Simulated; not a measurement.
# Ta15C8: the cost of one run

Method: DFT PBE, plane waves, PAW, scalar-relativistic, no spin polarisation.

**1. The starting structure**

The cell holds 23 atoms (C8Ta15): a = 6.169 Å, b = 6.169 Å, c = 9.824 Å, α = 90.00°, β = 90.00°, γ = 120.00°.

The empty site lies at (-1.57, 0.87, 8.59) Å, and Ta4 starts at (0.00, 1.78, 6.19) Å. All atoms were shaken by about 0.02 Å to break the symmetry.

The coordinates stand in the first input below.

**2. The band**

crystal.atoms is the first end and neb.final_atoms the second, which differs in Ta4 alone.

input.yaml

```yaml
crystal:
  lattice:
    - [6.16878402, 1.16e-06, 0.0]
    - [-3.084392, 5.34232367, 0.0]
    - [0.0, 0.0, 9.824292]
  atoms:
    - { symbol: Ta, position: [0.16236644, 0.32594023, 0.12361609] }
    - { symbol: Ta, position: [0.33244094, 0.16179037, 0.37587432] }
    - { symbol: C, position: [-0.00417768, -0.00834117, 0.00260589] }
    - { symbol: Ta, position: [0.16647318, 0.33325715, 0.62963443] }
    - { symbol: Ta, position: [0.33042874, 0.16990665, 0.87226167] }
    - { symbol: C, position: [0.0003605, -0.00076209, 0.50199119] }
    - { symbol: Ta, position: [0.17178831, 0.83979933, 0.1284267] }
    - { symbol: Ta, position: [0.33442483, 0.66609293, 0.37420278] }
    - { symbol: C, position: [-0.00298737, 0.49611925, -0.0027718] }
    - { symbol: Ta, position: [0.17228224, 0.8315524, 0.62720494] }
    - { symbol: Ta, position: [0.33679713, 0.66489818, 0.87220636] }
    - { symbol: C, position: [0.0068039, 0.50030695, 0.49966014] }
    - { symbol: Ta, position: [0.666634, 0.33456814, 0.12681877] }
    - { symbol: Ta, position: [0.83573168, 0.17279529, 0.37801133] }
    - { symbol: C, position: [0.49777604, -0.00404474, 0.00216916] }
    - { symbol: Ta, position: [0.65846121, 0.3214357, 0.62648604] }
    - { symbol: C, position: [0.49623458, -0.00133074, 0.49996264] }
    - { symbol: Ta, position: [0.66941782, 0.84122036, 0.12360894] }
    - { symbol: Ta, position: [0.83973646, 0.67394937, 0.37445491] }
    - { symbol: C, position: [0.49701372, 0.49150653, 0.00041399] }
    - { symbol: Ta, position: [0.66621231, 0.83259579, 0.62554615] }
    - { symbol: Ta, position: [0.83451144, 0.66234701, 0.87126534] }
    - { symbol: C, position: [0.49466164, 0.48960249, 0.49874779] }
kpoints:
  mp_grid: { grid: [3, 3, 2] }
magnetization:
  spin_polarized: false
scf:
  occupations: { method: cold, width: 0.15 }
hamiltonian:
  pseudopotentials: { kind: paw }
  xc: pbe
basis:
  ecutwfc: 420
neb:
  images: 5
  relax_end_points: true
  climbing: true
  f_tol: 0.1
  max_iterations: 40
  order_check: false
  final_atoms:
    - { symbol: Ta, position: [0.16236644, 0.32594023, 0.12361609] }
    - { symbol: Ta, position: [0.33244094, 0.16179037, 0.37587432] }
    - { symbol: C, position: [-0.00417768, -0.00834117, 0.00260589] }
    - { symbol: Ta, position: [-0.17293823, 0.16370109, 0.87473812] }
    - { symbol: Ta, position: [0.33042874, 0.16990665, 0.87226167] }
    - { symbol: C, position: [0.0003605, -0.00076209, 0.50199119] }
    - { symbol: Ta, position: [0.17178831, 0.83979933, 0.1284267] }
    - { symbol: Ta, position: [0.33442483, 0.66609293, 0.37420278] }
    - { symbol: C, position: [-0.00298737, 0.49611925, -0.0027718] }
    - { symbol: Ta, position: [0.17228224, 0.8315524, 0.62720494] }
    - { symbol: Ta, position: [0.33679713, 0.66489818, 0.87220636] }
    - { symbol: C, position: [0.0068039, 0.50030695, 0.49966014] }
    - { symbol: Ta, position: [0.666634, 0.33456814, 0.12681877] }
    - { symbol: Ta, position: [0.83573168, 0.17279529, 0.37801133] }
    - { symbol: C, position: [0.49777604, -0.00404474, 0.00216916] }
    - { symbol: Ta, position: [0.65846121, 0.3214357, 0.62648604] }
    - { symbol: C, position: [0.49623458, -0.00133074, 0.49996264] }
    - { symbol: Ta, position: [0.66941782, 0.84122036, 0.12360894] }
    - { symbol: Ta, position: [0.83973646, 0.67394937, 0.37445491] }
    - { symbol: C, position: [0.49701372, 0.49150653, 0.00041399] }
    - { symbol: Ta, position: [0.66621231, 0.83259579, 0.62554615] }
    - { symbol: Ta, position: [0.83451144, 0.66234701, 0.87126534] }
    - { symbol: C, position: [0.49466164, 0.48960249, 0.49874779] }
```

Launch:

```bash
> dft run input.yaml --threads 4 --pin off --max-ram 8192MiB --backend cpu --events-out ev --progress --plain --runs-dir out
```

Q: Estimate wall time and peak memory on 4 threads of Arm Neoverse V2, shared host.

About 12 min, with a peak of 2.8 GiB.
